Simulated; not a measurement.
TaNO — 17O NMR of the central transition

Cell: a structure deposited in the COD, atoms as given.

Space group C2/m (No. 12); a = 12.9862, b = 3.8909, c = 6.7254 Å, β = 107.41°.

| site | Wyckoff | site symmetry | x | y | z |
| --- | --- | --- | --- | --- | --- |
| Ta1 | 4i | m | 0.6024 | 0.0000 | 0.2063 |
| Ta3 | 4i | m | 0.3110 | 0.0000 | 0.1942 |
| N5 | 4i | m | 0.7586 | 0.0000 | 0.1475 |
| N7 | 4i | m | 0.4458 | 0.0000 | 0.1372 |
| O9 | 4i | m | 0.1347 | 0.0000 | 0.2109 |
| O11 | 4i | m | 0.3586 | 0.0000 | 0.4931 |

One atom of each set is listed; the run and its k-mesh use a cell of 12 atoms with edges of 6.78, 6.78, 6.73 Å.

Computed with an electronic-structure code: DFT, PBE, plane waves and PAW, scalar-relativistic, 420 eV cutoff, Γ-centred 8×8×5 k-points, Fermi–Dirac smearing 0.02 eV.

17O has I = 5/2 and Q = -25.58 mb (Pyykkö 2018); at 16.4 T its Larmor frequency is ν₀ = 94.7 MHz. Only the quadrupole interaction is simulated: positions count from each site's isotropic chemical shift, and J coupling is left out, as are shift anisotropy and dipolar coupling, which fast spinning averages.

**Question.** Give C_Q, η, the quadrupolar product P_Q = |C_Q|(1 + η²/3)^½, the second-order isotropic shift and the breadth of the pattern (fast magic-angle spinning) for each O site.

**Answer.** 

| site | first shell | C_Q (MHz) | η | P_Q (MHz) | δ_QIS (ppm) | breadth (kHz) |
| --- | --- | --- | --- | --- | --- | --- |
| O9 | 3 Ta at 1.99–2.33 Å | 1.71 | 0.92 | 1.93 | -2.50 | 0.526 |
| O11 | 2 Ta at 1.92–1.93 Å, angle 177° | -0.815 | 0.40 | 0.837 | -0.469 | 0.103 |

δ_QIS = −(ν_Q²/30ν₀²)[I(I+1) − 3/4](1 + η²/3) × 10⁶ ppm with ν_Q = 3|C_Q|/[2I(2I−1)]; it falls as 1/B₀² in ppm, and the breadth as 1/B₀ in kHz.

At O11 V_zz points along the line of its two bonds (within 4°).

At this cell the principal stresses reach 7 GPa in size with PBE, which can matter for small gradients. The largest force is 0.5 eV/Å, so the atoms aren't at the calculated equilibrium and relaxing them would move these values. Without spin–orbit coupling the gradients at and beside Ta can be off by some per cent, at some sites by more.

The run behind this (12 atoms in its input) took 10 s of wall time on 4 threads of Intel Xeon 6975P-C (Granite Rapids), with a peak memory of 1.1 GiB. The command was `dft run input.yaml --threads 4 --pin off --max-ram 8192MiB --backend cpu --events-out ev --progress --plain --runs-dir out`. The host was shared with other jobs. The program was a development build.
